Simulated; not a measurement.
# Al2Ru: under pressure

One table from this session's results is given with a row withheld; the runs are named, their logs left out.

Method: DFT PBE, scalar-relativistic, plane waves, PAW.

1 further run of the same task is left out (set aside as unsound or not needed).

**Starting point**

Symmetry: I4/mmm, No. 139, tetragonal system. The conventional cell has a = 3.150 Å, b = 3.150 Å, c = 8.474 Å, α = 90.00°, β = 90.00°, γ = 90.00°. Al (site symmetry 4mm) is surrounded by 5 Ru at 2.60 to 2.89 Å and 5 Al at 2.70 to 2.71 Å. Around Ru (site symmetry 4/mmm) lie 10 Al at 2.60 to 2.89 Å.

As a file:

```
Al Ru
1.0
    -1.57486    1.57486    4.23724
     1.57486   -1.57486    4.23724
     1.57486    1.57486   -4.23724
Al Ru
2 1
Direct
  0.65936 0.65936 0.00000
  0.34064 0.34064 0.00000
  0.00000 0.00000 0.00000
```

It goes back to an entry of the Materials Project, which need not be the stable form.

It is the result of an earlier relaxation at this level (volume 14.01 Å³/atom; gap on the mesh: none (metal)).

Set-up of the first run:

Contents of input.yaml:

```yaml
crystal:
  lattice:
    - [-1.5801355122, 1.5801355122, 4.2514393949]
    - [1.5801355122, -1.5801355122, 4.2514393949]
    - [1.5801355122, 1.5801355122, -4.2514393949]
  atoms:
    - { symbol: Al, position: [0.6593576065, 0.6593576065, 0.0] }
    - { symbol: Al, position: [0.3406423935, 0.3406423935, 0.0] }
    - { symbol: Ru, position: [0.0, 0.0, 0.0] }
basis:
  ecutwfc: 420
kpoints:
  mp_grid: { grid: [18, 18, 18] }
hamiltonian:
  xc: pbe
scf:
  occupations: { method: gaussian, width: 0.1 }
output:
  forces: true
  stress: true
  eigenvalues: true
relax:
  adjacent_minimum: "off"
  f_tol: 0.008
  max_steps: 50
  cell: { stress_tol: 0.08, p_target: -1.0 }
```

Steps of the session up to this table: Relaxing at -1 GPa; 1 GPa; Target pressure 4 GPa; Target pressure 12 GPa; Target pressure 25 GPa; Target pressure 50 GPa; Relaxing at 90 GPa.

One table of the session follows, with a row left open; its other results are not shown here.

It belongs to the step «Volume, cell and gap against pressure». Lengths are those of the vectors of the cell that was run:

| P (GPa) | V (Å³/atom) | a (Å) | b (Å) | c (Å) | ΔH (eV/atom) |
| --- | --- | --- | --- | --- | --- |
| -1 | 14.10 | 4.796 | 4.796 | 4.796 | -0.088 |
| 0 | 14.01 | 4.787 | 4.787 | 4.787 | 0.000 |
| 1 | 13.93 | 4.777 | 4.777 | 4.777 | 0.087 |
| 4 | 13.70 | 4.749 | 4.749 | 4.749 | 0.346 |
| 12 | ? | ? | ? | ? | ? |
| 25 | 12.48 | 4.603 | 4.603 | 4.603 | 2.055 |
| 50 | 11.53 | 4.486 | 4.486 | 4.486 | 3.924 |
| 90 | 10.50 | 4.354 | 4.354 | 4.354 | 6.666 |

Q: Estimate the row for P (GPa) = 12 from the others.

Worked estimate for «V (Å³/atom)». A straight line through the neighbours (4, 13.70) and (25, 12.48) gives 13.70 + (12.48 − 13.70) × (12 − 4) / (25 − 4) = 13.24; a parabola fitted to 4 rows on both sides gives 13.19.

**Answer.** V (Å³/atom): 13.17; a (Å): 4.686; b (Å): 4.686; c (Å): 4.686; ΔH (eV/atom): 1.016. In «V (Å³/atom)» the line misses by +0.07 and the parabola by +0.02.

ΔH is E + PV over the energy at zero pressure; a, b and c are the vectors of the computed cell. 

Time and hardware: 8 timed runs behind this (inputs of 3 atoms) took 65 s to 1.7 min of wall time each (median 72 s), on one thread of Arm Neoverse V2 (where recorded). Of these: PBE cell relaxation, 65 s. Some hosts were shared with other jobs. The program was a development build.
